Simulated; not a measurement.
# LaSi3Ir (I4mm): reference runs

Reference runs on LaSi3Ir: the cell as given and a disturbed copy.

All numbers are computed with an electronic-structure code; they aren't measurements. Logs are shortened: lines on timing, memory, paths and dates and some standing lists are left out, and cuts for length are marked.

## (1) Starting point

The structure is tetragonal, space group I4mm (No. 107). Conventional cell: a = 4.278 Å, b = 4.278 Å, c = 9.830 Å, α = 90.00°, β = 90.00°, γ = 90.00°. Ir (site symmetry 4mm) has 5 Si at 2.38 to 2.40 Å as nearest neighbours. La (site symmetry 4mm) has 12 Si at 3.15 to 3.34 Å and 5 Ir at 3.39 Å as nearest neighbours. Around Si (site symmetry 4mm) lie 1 Ir at 2.40 Å and 4 Si at 2.60 Å. Si (site symmetry 2mm) is surrounded by 2 Ir at 2.38 Å and 2 Si at 2.60 Å.

## (2) Single point, PBE

The input, input.yaml:

```yaml
crystal:
  lattice:
    - [-2.139, 2.139, 4.915]
    - [2.139, -2.139, 4.915]
    - [2.139, 2.139, -4.915]
  atoms:
    - { symbol: Ir, position: [0.6553, 0.6553, 0.0] }
    - { symbol: La, position: [0.0, 0.0, 0.0] }
    - { symbol: Si, position: [0.4112, 0.4112, 0.0] }
    - { symbol: Si, position: [0.2615, 0.7615, 0.5] }
    - { symbol: Si, position: [0.7615, 0.2615, 0.5] }
hamiltonian:
  xc: pbe
  pseudopotentials: { kind: paw }
kpoints:
  mp_grid: { grid: [9, 9, 9] }
scf:
  occupations: { method: fermi_dirac, width: 0.05 }
output:
  forces: true
  stress: true
  eigenvalues: true
  write_density: true
  write_potential: true
  elf: true
  volumetric_format: npy
```

Potentials or basis: built-in PAW.

The run is started by

```
dft run input.yaml --threads 2 --pin off --max-ram 5120MiB --backend cpu --events-out ev --progress --plain --runs-dir out
```

The log of the run:

```text
Warning: RAYON_NUM_THREADS=2 ignored (pool sized by the plan → 2); use --threads N
Engine: dft, aarch64-unknown-linux-gnu
Pseudopotentials: kind: paw
Pseudopotential: Ir, paw, valence charge 17, recommended cutoff 420 eV (normal), Ir.paw
Pseudopotential: La, paw, valence charge 11, recommended cutoff 420 eV (normal), La.paw
Pseudopotential: Si, paw, valence charge 4, recommended cutoff 420 eV (normal), Si.paw
Functional definition: PBE
  parameter kappa = 0.804
  parameter beta = 0.06672455060314922
  exchange = pbe_x(kappa = kappa, mu = beta*pi^2/3)
  correlation = pbe_c(beta = beta)
Crystal: 5 atoms, lattice volume = 89.951 Å³
Basis set: ecut = 420 eV, 1753 PW (Γ), exchange–correlation on 80×80×80 points (8 copies of the dense FFT grid, shifted against one another)
Bands: 25, of which v1, the nominal top of the filled ones, is band 20 counted from 1 (19 counted from 0)
Symmetry: 8 space group operations
Space group: I4mm (ITA 107), of the structure as read, at distance tolerance 4.5e-5 Å
k-points: 75 of 729 (time reversal used)
Non-local potential: Ir, projectors of the file, l = 0: 3, l = 1: 2, l = 2: 2, l = 3: 1
Non-local potential: La, projectors of the file, l = 0: 3, l = 1: 2, l = 2: 2, l = 3: 3
Non-local potential: Si, projectors of the file, l = 0: 2, l = 1: 2, l = 2: 2
PAW form: soft (Blöchl's): semilocal exchange-correlation on the pseudo side does not see the compensation charge
PAW one-centre angular grid: Ir, 590 points (default); XC on 64 Gauss nodes
PAW one-centre angular grid: La, 590 points (default); XC on 64 Gauss nodes
PAW one-centre angular grid: Si, 110 points (default); XC on 64 Gauss nodes
Initial density: superposition of atomic densities (neutral atoms: chi_scale 0, normalization atom), corrected by the library's trained network
Initial wavefunctions: pseudopotential atomic-orbital guess
Functional: x = pbe(κ = 0.804, μ = 0.2195149727645171), c = pbe(β = 0.06672455060314922)
SCF iter   1: F=—  HF=-20097.088927 eV  |F-HF|=—  |Δ(HF+E_count)|=         —  Δρ=3.54e-3  dr2=9.45e-3  ethr=1.77e-3  ⟨swp⟩=5.9  Hψ=8816  notcnv=0
preconditioner: auto → Kerker (q_TF=auto, 2.384 Å⁻¹)  [metal: Δε(μ)=0.030 eV  Ē_g=8.567 eV  σ=0.050 eV  W_gap=0.15  n_scr=14 (ndim 8)  ℏωp=21.4 eV  f_vac=0.000  D(μ)=1.49/eV (n_scr^D=10)]
SCF iter   2: F=—  HF=-20097.089609 eV  |F-HF|=—  |Δ(HF+E_count)|=   6.82e-4  Δρ=2.01e-3  dr2=3.11e-3  ethr=2.36e-5  ⟨swp⟩=2.2  Hψ=3490  notcnv=0
SCF iter   3: F=—  HF=-20097.089932 eV  |F-HF|=—  |Δ(HF+E_count)|=   3.23e-4  Δρ=8.72e-4  dr2=1.09e-3  ethr=7.77e-6  ⟨swp⟩=2.0  Hψ=2684  notcnv=0  defer=1
SCF iter   4: F=—  HF=-20097.089787 eV  |F-HF|=—  |Δ(HF+E_count)|=   1.45e-4  Δρ=1.76e-4  dr2=3.69e-5  ethr=2.74e-6  ⟨swp⟩=2.0  Hψ=2541  notcnv=0  defer=1
SCF iter   5: F=—  HF=-20097.089794 eV  |F-HF|=—  |Δ(HF+E_count)|=   6.57e-6  Δρ=5.79e-5  dr2=3.70e-6  ethr=9.22e-8  ⟨swp⟩=2.0  Hψ=2976  notcnv=0  defer=1
SCF iter   6: F=—  HF=-20097.089794 eV  |F-HF|=—  |Δ(HF+E_count)|=   9.13e-8  Δρ=1.97e-5  dr2=5.07e-7  ethr=9.26e-9  ⟨swp⟩=2.5  Hψ=3246  notcnv=0  defer=1
SCF iter   7: F=-20097.089793 eV  HF=-20097.089793 eV  |F-HF|=3.81e-9  |Δ(HF+E_count)|=   5.38e-8  Δρ=2.83e-6  dr2=1.04e-8  ethr=2.50e-10  ⟨swp⟩=11.3  Hψ=13907  notcnv=0
SCF 1 converged in 7 iterations: F = -20097.089793 eV  dr2 = 1.04e-8
SCF converged after 7 iterations
Free energy (F): -20097.089793 eV
Harris-Foulkes:  -20097.089793 eV  (|F-HF|=3.81e-9)
Internal energy: -20097.077063 eV  (E = F + TS)
E sigma→0 (E₀):  -20097.083428 eV
Entropy (-TS):   -0.012731 eV (-2.546 meV/atom)
Fermi energy:    13.553888 eV
--- Per-component energies (eV) ---
  E_band       = -206.579044
  E_kinetic    = 943.037646
  E_local      = -2497.473046  (includes V_loc(G=0)·N_el)
  E_nonlocal   = 244.518220
  E_hartree    = 1000.435294
  E_xc         = -577.558467
  E_vxc        = -594.242065  (∫ρ·V_xc dr)
  E_paw        = -16178.240352  (= ΣΔE_a)
  E_vpaw       = -303.287794  (= ΣTr[D̂ρ^β])
  E_aug_tail   = 0.000094  (compensation charges beyond the density's cutoff)
  E_ewald      = -3031.796450
  E_smearing   = -0.012731  (= −TS)
  E_closure    = 0.000000  (closes the sum)
  Σ components = -20097.089793   (vs F -20097.089793, Δ=0.00e0)
--- Forces (eV/Å), atoms counted from 1 ---
  atom   1  Ir    -0.00000000     0.00000000    -0.38791147
  atom   2  La     0.00000000    -0.00000000    -0.09022890
  atom   3  Si    -0.00000000     0.00000000     0.07646655
  atom   4  Si    -0.00000000     0.00000000     0.20081425
  atom   5  Si     0.00000000     0.00000000     0.20081425
  max |Σ_I F_I| component: 4.53e-5 eV/Å
--- Stress (GPa, compression-positive) ---
        2.537866       0.000000      -0.000000
        0.000000       2.537866      -0.000000
       -0.000000       0.000000       2.167625
  P = ⅓ Tr σ = 2.4145 GPa (24.145 kbar)
--- Band table (eV; the first three rows and the last of 75) ---
  k-point 0: bands = ["-78.6268", "-35.5756", "-35.5756", "-35.5388", "-18.7715", "-2.7627", "-2.4995", "-2.4995", "1.6878", "6.7570", "6.8098", "8.3128", "8.3128", "9.3803", "10.2442", "10.3771", "10.8380", "11.8895", "11.8895", "13.6502", "13.6502", "14.7482", "15.4297", "15.7090", "15.7979"]
  k-point 1: bands = ["-78.6268", "-35.5758", "-35.5758", "-35.5388", "-18.7673", "-2.7526", "-2.5617", "-2.5345", "1.9391", "6.3986", "6.7732", "8.0334", "8.4597", "9.7249", "10.2475", "10.6814", "10.7086", "12.0182", "12.1212", "12.6036", "13.4153", "14.9059", "15.5729", "15.7679", "15.7781"]
  k-point 2: bands = ["-78.6268", "-35.5765", "-35.5764", "-35.5386", "-18.7570", "-2.7412", "-2.6708", "-2.6215", "2.5893", "5.7702", "6.5570", "7.9398", "8.8272", "9.5332", "9.9087", "10.5862", "11.1929", "11.5071", "12.0912", "12.5146", "13.7044", "15.2707", "15.6714", "15.7749", "15.7766"]
  k-point 74: bands = ["-78.6268", "-35.5758", "-35.5755", "-35.5389", "-18.7668", "-2.9481", "-2.5563", "-2.5011", "2.8015", "5.3458", "6.3972", "8.6227", "8.7695", "8.9125", "10.3353", "10.6261", "10.9809", "11.5702", "13.4126", "14.0932", "14.3634", "15.0775", "15.1346", "15.5072", "15.7419"]
```

v_z.tsv:

```text
# z_ang	v_es[eV]	v_tot[eV]
# format = dft-planar-average/11
# xc	pbe
# density_cutoff_ev	1680
# datasets	Ir=:simpson_from_first_knot:soft	La=:simpson_from_first_knot:soft	Si=:simpson_from_first_knot:soft
# lattice	-2.139000000	2.139000000	4.915000000
# lattice	2.139000000	-2.139000000	4.915000000
# lattice	2.139000000	2.139000000	-4.915000000
# sites	5
# site	77	0.000000000	0.000000000	6.441599000
# site	57	0.000000000	0.000000000	0.000000000
# site	14	0.000000000	0.000000000	4.042096000
# site	14	2.139000000	0.000000000	2.570545000
# site	14	0.000000000	2.139000000	2.570545000
0.000000	-4.036311e-2	-1.288995e1
0.144282	4.153178e-2	-1.278678e1
0.288565	2.908729e-1	-1.247394e1
0.432847	7.148770e-1	-1.194475e1
0.577130	1.316469e0	-1.119586e1
0.721412	2.087011e0	-1.023500e1
[... 32 lines left out ...]
5.482732	2.908729e-1	-1.247394e1
5.627014	4.153178e-2	-1.278678e1
```

Wall time 13 s (2 threads of Arm Neoverse V2, shared host); peak memory 0.46 GiB.

What came out:

* Free energy: -20097.0898 eV
* Pressure: 2.4 GPa
* Largest force: 0.388 eV/Å
* Band gap on the k mesh: none (metal or under the smearing width)

Forces on the atoms (eV/Å):
```
Ir   0.000  0.000 -0.388
La   0.000  0.000 -0.090
Si   0.000  0.000  0.076
Si   0.000  0.000  0.201
Si   0.000  0.000  0.201
```

The run has no spin-orbit coupling, so splittings on Ir, La are missing.

## (3) Single point, PBE (atoms moved at random, drawn with an rms of 0.05 Å)

The input, input.yaml:

```yaml
crystal:
  lattice:
    - [-2.139, 2.139, 4.915]
    - [2.139, -2.139, 4.915]
    - [2.139, 2.139, -4.915]
  atoms:
    - { symbol: Ir, position: [0.65579, 0.647683, -0.009148] }
    - { symbol: La, position: [-0.005412, 0.000516, -0.002851] }
    - { symbol: Si, position: [0.410877, 0.416326, 0.000191] }
    - { symbol: Si, position: [0.252101, 0.770446, 0.500974] }
    - { symbol: Si, position: [0.75035, 0.258586, 0.494138] }
hamiltonian:
  xc: pbe
  pseudopotentials: { kind: paw }
kpoints:
  mp_grid: { grid: [9, 9, 9] }
scf:
  occupations: { method: fermi_dirac, width: 0.05 }
output:
  forces: true
  stress: true
  eigenvalues: true
  write_density: true
  write_potential: true
  elf: true
  volumetric_format: npy
```

Potentials or basis: built-in PAW.

The run is started by

```
dft run input.yaml --threads 2 --pin off --max-ram 5120MiB --backend cpu --events-out ev --progress --plain --runs-dir out
```

Wall time 60 s (2 threads of Arm Neoverse V2, shared host); peak memory 0.88 GiB.

The run converged. Its results:

| Property | Result |
| --- | --- |
| Free energy | -20097.0413 eV |
| Pressure | 3.2 GPa |
| Largest force | 1.043 eV/Å |
| Band gap on the k mesh | none (metal or under the smearing width) |

Forces on the atoms (eV/Å):
```
Ir   0.669 -0.441 -0.668
La  -0.051  0.030 -0.157
Si  -0.058 -0.041 -0.227
Si  -0.079  0.442  0.379
Si  -0.481  0.010  0.673
```

Stress tensor (GPa, compression positive):
```
 3.64  0.07 -1.03
 0.07  3.02  0.65
-1.03  0.65  2.90
```

Levels at points of the mesh, in eV from the Fermi level:
| k point | band 16 | band 17 | band 18 | band 19 | band 20 | band 21 | band 22 | band 23 | band 24 | band 25 |
| --- | --- | --- | --- | --- | --- | --- | --- | --- | --- | --- |
| (0.00, 0.00, 0.00) | -3.24 | -2.74 | -1.67 | -1.66 | 0.03 | 0.10 | 1.28 | 1.82 | 2.17 | 2.24 |

The run has no spin-orbit coupling, so splittings on Ir, La are missing.
